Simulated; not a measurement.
Independent-particle absorption of Rb₂S (Fm-3m, a = 7.832 Å, b = 7.832 Å, c = 7.832 Å, α = 90.00°, β = 90.00°, γ = 90.00°), no local fields or excitons, 0.1 eV broadening. Level of theory: DFT PBE, scalar-relativistic, plane waves, PAW.

Plane waves to 420 eV, a k mesh through Γ of 6×6×6 on the computed 3-atom cell and Gaussian smearing (0.02 eV); no spin polarisation. The spectrum is summed on a 9×9×9 mesh.

```
Rb S
1.0
     0.00000    3.91618    3.91618
     3.91618    0.00000    3.91618
     3.91618    3.91618    0.00000
Rb S
2 1
Direct
  0.25000 0.25000 0.25000
  0.75000 0.75000 0.75000
  0.00000 0.00000 0.00000
```

(photon energy (eV), ε2,zz): (0.0, 0.00), (0.2, 0.00), (0.4, 0.00), (0.8, 0.00), (1.0, 0.00), (1.2, 0.00), (1.4, 0.00), (1.8, 0.00), (2.0, 0.00), (2.2, 0.02), (2.4, 0.55), (2.8, 1.16), (3.0, 1.29), (3.2, 1.45), (3.4, 1.86), (3.6, 3.11), (4.0, 4.00), (4.2, 1.24), (4.4, 0.10), (4.6, 0.33), (5.0, 8.20), (5.2, 5.14), (5.4, 3.83), (5.6, 3.47), (5.8, 3.07), (6.2, 1.06), (6.4, 1.01), (6.6, 1.83), (6.8, 2.03), (7.2, 2.43), (7.4, 2.09), (7.6, 2.31), (7.8, 3.73), (8.2, 2.43), (8.4, 1.61), (8.6, 1.56)

The strongest peak lies near 5.0 eV. ε∞ (xx, yy, zz) = 3.6, 3.6, 3.6.

Cost: 1 run of about 0.32 core-minutes, on Intel Xeon Platinum 8488C (Sapphire Rapids) (shared hosts).